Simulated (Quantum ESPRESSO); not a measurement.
HfPd:

```
CELL_PARAMETERS angstrom
3.30558 0.00000 0.00000
0.00000 3.30558 0.00000
0.00000 0.00000 3.30558
ATOMIC_POSITIONS crystal
Hf 0.00000 0.00000 0.00000
Pd 0.50000 0.50000 0.50000
```

The cell comes from a database or a generator and needn't be the stable form of this composition.

- Program: Quantum ESPRESSO 7.5
- Task: phonons
- Functional: PBE
- Potentials or basis: JTH 2.0 PBE
- Cutoff: 490 eV
- Density cutoff: 2939 eV
- k mesh: 8 × 8 × 8
- Occupations: gaussian, width 0.272 eV
- Spin: no spin polarisation
- Mixing beta: 0.5
- Most SCF iterations: 120
- SCF threshold: 4e-10 Ry

The cell and the atoms were relaxed first, to 18.59 Å³/atom (a = 3.338 Å, b = 3.338 Å, c = 3.338 Å, α = 90.00°, β = 90.00°, γ = 90.00°), and the response was taken there.

Task: What is the highest optical frequency at the zone centre?

Result: 119 cm⁻¹, a mode of symmetry T1u (IR).

Optical modes at Γ, degenerate ones joined:
| cm⁻¹ | components | symmetry | active in |
| --- | --- | --- | --- |
| 119 | 3 | T1u | IR |

Caveat: the mesh is thin for the phonons of a metal; the cutoff is low for these files, which shifts pressure and relaxed volume.

Cost: the PBE phonon run behind this needed 5.8 min on one thread of Intel Xeon Platinum 8488C (Sapphire Rapids). The host was shared with other jobs, which can slow a run.
